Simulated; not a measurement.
## Coordination and Ge-73 quadrupole coupling in CaGe₂O₅

Cell: a computed structure from the Materials Project (it need not be an observed phase), taken as it stands.

Space group C2/c (No. 15); a = 6.5634, b = 8.8060, c = 6.8958 Å, β = 113.19°.

```
site  Wyckoff  site symmetry       x       y       z
  Ca       4e              2  0.5000  0.8290  0.7500
 Ge3       4e              2  0.5000  0.8151  0.2500
 Ge5       4a             -1  0.0000  0.0000  0.0000
  O7       8f              1  0.3949  0.2980  0.8988
 O11       8f              1  0.3066  0.9402  0.0734
 O13       4e              2  0.5000  0.5687  0.7500
```

One atom of each set is listed; the run and its k-mesh use a cell of 16 atoms with edges of 5.49, 5.49, 6.90 Å.

The numbers come from a DFT calculation (r2SCAN, plane waves and PAW, scalar-relativistic, 500 eV cutoff, Γ-centred 5×5×4 k-points, Fermi–Dirac smearing 0.02 eV).

Q(Ge-73) = -196.0 mb.

(1) Order the Ge environments from the weakest to the strongest quadrupole coupling.
A. Ge5: 6 O at 1.83–1.94 Å
B. Ge3: 4 O at 1.75–1.76 Å

Results:

(1) B (11.0 MHz, η = 0.91), A (47.0 MHz, η = 0.09).

Like point charges on the first shell alone (each adding as 1/d³) would give the same order.

The run behind this (16 atoms in its input) took 95 s (wall time) on one thread of Arm Neoverse V2. The command was `dft run input.yaml --threads 1 --pin off --max-ram 2560MiB --backend cpu --events-out ev --progress --plain --runs-dir out`. The host was shared, and the program was a development build.
